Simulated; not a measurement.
Orbital-resolved density of states of CdAu

```
CELL_PARAMETERS angstrom
3.34000 0.00000 0.00000
0.00000 3.34000 0.00000
0.00000 0.00000 3.34000
ATOMIC_POSITIONS crystal
Cd 0.50000 0.50000 0.50000
Au 0.00000 0.00000 0.00000
```

Atom numbers follow the list: Cd1, Au2.

Structure: COD 9008803, as refined from experiment and not relaxed. It was measured hot, at 673 K.

Spin–orbit coupling is left out, though it moves levels of the heavy atoms by tenths of an eV or more.

Method: DFT, PBE, all-electron LAPW, scalar-relativistic.

Numerical set-up: a Γ-centred 10×10×10 k mesh, Fermi–Dirac smearing of 0.03 eV, basis error target 0.5 meV/atom, no spin polarisation.

States per eV for one atom of each kind, in 0.4 eV bins named by their centres, from the Fermi level, projected on a minimal set of Löwdin-orthogonalised atomic shells; orbitals are real harmonics on the Cartesian axes, equal curves share a column, and empty bins are left out, as is all above 5.0 eV, near the top of the computed bands.

Cd1 4d:

```
# E all dz2=dx2-y2 dxz=dyz=dxy
-9.5 1.99 0.17 0.55
-9.1 12.73 2.44 2.62
-8.7 7.69 1.58 1.51
-8.3 1.27 0.59 0.03
-7.9 0.06 0.00 0.02
-7.5 0.04 0.00 0.01
-7.1 0.04 0.00 0.01
-6.7 0.04 0.01 0.01
-6.3 0.05 0.01 0.01
-5.9 0.15 0.06 0.01
-5.5 0.02 0.01 0.00
-5.1 0.19 0.06 0.02
-4.7 0.16 0.05 0.02
-4.3 0.13 0.01 0.04
-3.9 0.20 0.00 0.06
-3.5 0.04 0.00 0.01
-3.1 0.02 0.00 0.00
-2.7 0.01 0.00 0.00
-2.3 0.01 0.00 0.00
-1.9 0.01 0.00 0.00
-1.5 0.01 0.00 0.00
-1.1 0.01 0.00 0.00
-0.7 0.01 0.00 0.00
-0.3 0.01 0.00 0.00
0.1 0.01 0.00 0.00
0.5 0.01 0.00 0.00
0.9 0.01 0.00 0.00
1.3 0.01 0.00 0.00
1.7 0.01 0.00 0.00
2.1 0.01 0.00 0.00
2.5 0.01 0.00 0.00
```

Au2 5d:

```
# E all dz2=dx2-y2 dxz=dyz=dxy
-9.5 0.09 0.03 0.01
-9.1 0.50 0.07 0.12
-8.7 0.19 0.01 0.06
-8.3 0.01 0.00 0.00
-7.9 0.01 0.00 0.00
-7.5 0.02 0.01 0.00
-7.1 0.05 0.01 0.01
-6.7 0.12 0.03 0.02
-6.3 0.28 0.03 0.07
-5.9 1.38 0.03 0.44
-5.5 0.49 0.02 0.15
-5.1 3.95 1.03 0.63
-4.7 4.09 1.20 0.57
-4.3 4.93 0.79 1.12
-3.9 5.15 0.63 1.30
-3.5 1.84 0.65 0.18
-3.1 0.33 0.08 0.05
-2.7 0.19 0.04 0.03
-2.3 0.25 0.09 0.02
-1.9 0.20 0.07 0.02
-1.5 0.15 0.04 0.02
-1.1 0.11 0.03 0.02
-0.7 0.09 0.02 0.02
-0.3 0.07 0.02 0.01
0.1 0.05 0.01 0.01
0.5 0.04 0.01 0.01
0.9 0.04 0.01 0.01
1.3 0.03 0.01 0.01
1.7 0.04 0.01 0.01
2.1 0.03 0.00 0.01
2.5 0.03 0.00 0.01
2.9 0.04 0.00 0.01
3.3 0.03 0.00 0.01
3.7 0.02 0.00 0.01
4.1 0.02 0.00 0.01
4.5 0.02 0.00 0.00
4.9 0.01 0.00 0.00
```

Cd1 5s:

```
# E all
-9.5 0.03
-9.1 0.22
-8.7 0.08
-8.3 0.07
-7.9 0.10
-7.5 0.12
-7.1 0.15
-6.7 0.18
-6.3 0.23
-5.9 0.44
-5.5 0.06
-5.1 0.13
-4.7 0.07
-4.3 0.06
-3.9 0.10
-3.5 0.11
-3.1 0.09
-2.7 0.07
-2.3 0.07
-1.9 0.09
-1.5 0.11
-1.1 0.12
-0.7 0.13
-0.3 0.12
0.1 0.11
0.5 0.11
0.9 0.11
1.3 0.13
1.7 0.18
2.1 0.19
2.5 0.18
2.9 0.21
3.3 0.18
3.7 0.13
4.1 0.09
4.5 0.07
4.9 0.05
```

Au2 6s:

```
# E all
-9.5 0.14
-9.1 0.29
-8.7 0.03
-8.3 0.07
-7.9 0.11
-7.5 0.13
-7.1 0.17
-6.7 0.22
-6.3 0.22
-5.9 0.15
-5.5 0.03
-5.1 0.26
-4.7 0.10
-4.3 0.06
-3.9 0.08
-3.5 0.09
-3.1 0.09
-2.7 0.12
-2.3 0.22
-1.9 0.23
-1.5 0.19
-1.1 0.16
-0.7 0.14
-0.3 0.13
0.1 0.12
0.5 0.12
0.9 0.13
1.3 0.15
1.7 0.17
2.1 0.16
2.5 0.14
2.9 0.11
3.3 0.09
3.7 0.07
4.1 0.04
4.5 0.04
4.9 0.03
```

The run behind this (2 atoms in its input) needed 8.8 s on one thread (processor not recorded). The program was a development build.
